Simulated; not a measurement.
# NaInO2: a faulty run and its cure

Intended: NaInO2, PBE, plane waves and PAW. The input:

```yaml
crystal:
  lattice:
    - [1.6228770502, 0.9369685018, 5.4261265809]
    - [-1.6228770502, 0.9369685018, 5.4261265809]
    - [0.0, -1.8739370036, 5.4261265809]
  atoms:
    - { symbol: Na, position: [0.5, 0.5, 0.5], spin: 2.0 }
    - { symbol: In, position: [0.0, 0.0, 0.0] }
    - { symbol: O, position: [0.73844513, 0.73844513, 0.73844513] }
    - { symbol: O, position: [0.26155487, 0.26155487, 0.26155487] }
basis:
  ecutwfc: 420
kpoints:
  mp_grid: { grid: [12, 12, 12] }
hamiltonian:
  xc: pbe
scf:
  occupations: { method: gaussian, width: 0.02 }
output:
  forces: true
  stress: true
  eigenvalues: true
  populations: true
magnetization:
  spin_polarized: false
```

From the log:

```text
Error: inconsistent input (magnetization.spin_polarized): false but per-atom `spin:`, `per_species`, `initial_magnetization`, `magnetic_field`, or `spin_locking` is set
```

Question: Name the fault and the cure.

Answer: The fault is starting moments without spin polarisation. Moments need two spin channels. The cure is the moments removed, as this run is meant to be without spin (a magnetic crystal would need spin polarisation switched on instead).

Mended input, as a difference:

```diff
 crystal:
   atoms:
-    - { symbol: Na, position: [0.5, 0.5, 0.5], spin: 2.0 }
+    - { symbol: Na, position: [0.5, 0.5, 0.5] }
-magnetization:
-  spin_polarized: false
```

With the mended input the run converges and gives a pressure of 4.94 GPa, a largest force of 0.207 eV/Å, a gap on the mesh of 2.12 eV.